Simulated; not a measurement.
## Li₂VGa₃O₈: ⁷¹Ga NMR of the central transition

Cell: a Materials Project structure (computed, not necessarily an observed phase), atoms as given.

```
Li V Ga O
1.0
     5.19017    0.00000    0.00000
     0.00320    5.44755    0.00000
     0.04115    0.01681    6.70801
Li V Ga O
2 1 3 8
Direct
  0.50742 0.42948 0.86911
  0.99399 0.08244 0.38461
  0.50061 0.92662 0.12372
  0.00241 0.57309 0.62536
  0.51703 0.42439 0.38942
  0.98857 0.08754 0.85496
  0.83346 0.96864 0.10107
  0.92966 0.90446 0.63443
  0.42949 0.61366 0.15318
  0.35520 0.51485 0.61667
  0.86538 0.41528 0.40349
  0.87987 0.40368 0.84936
  0.39120 0.09781 0.32659
  0.35153 0.05805 0.91781
```

Atom numbers follow the list; atoms alike are taken as one site, whose name carries the number of the first.

The numbers come from a DFT calculation (PBE, plane waves and PAW, scalar-relativistic, 420 eV cutoff, Γ-centred 4×4×3 k-points, Fermi–Dirac smearing 0.02 eV).

⁷¹Ga has I = 3/2 and Q = 107.0 mb (Pyykkö 2018); at 7.05 T its Larmor frequency is ν₀ = 91.8 MHz. Only the quadrupole interaction is simulated: positions count from each site's isotropic chemical shift, and shift anisotropy, dipolar and J coupling are left out.

**Question.** Give C_Q, η, the quadrupolar product P_Q = |C_Q|(1 + η²/3)^½, the second-order isotropic shift and the breadth of the pattern (static powder) for each Ga site.

**Answer.** 

```json
{"site": "Ga4", "first shell": "4 O at 1.85–1.87 Å", "C_Q (MHz)": "-6.94", "η": "0.43", "P_Q (MHz)": "7.14", "δ_QIS (ppm)": "-151", "breadth (kHz)": "94.5"}
{"site": "Ga5", "first shell": "4 O at 1.81–1.94 Å", "C_Q (MHz)": "-25.9", "η": "0.61", "P_Q (MHz)": "27.4", "δ_QIS (ppm)": "-2229", "breadth (kHz)": "1471"}
{"site": "Ga6", "first shell": "4 O at 1.81–1.94 Å", "C_Q (MHz)": "-27.8", "η": "0.69", "P_Q (MHz)": "29.9", "δ_QIS (ppm)": "-2661", "breadth (kHz)": "1787"}
```

δ_QIS = −(ν_Q²/30ν₀²)[I(I+1) − 3/4](1 + η²/3) × 10⁶ ppm with ν_Q = 3|C_Q|/[2I(2I−1)]; it falls as 1/B₀² in ppm, and the breadth as 1/B₀ in kHz.

With ν_Q/ν₀ up to 0.15, terms beyond second order are no longer negligible.

The largest force is 0.7 eV/Å, so the atoms aren't at the calculated equilibrium and relaxing them would move these values.

Run time: the run behind this (14 atoms in its input) took 48 s of wall time on one thread of Arm Neoverse V2. Launch command: `dft run input.yaml --threads 1 --pin off --max-ram 2560MiB --backend cpu --events-out ev --progress --plain --runs-dir out`. The host was shared with other jobs. The program was a development build.
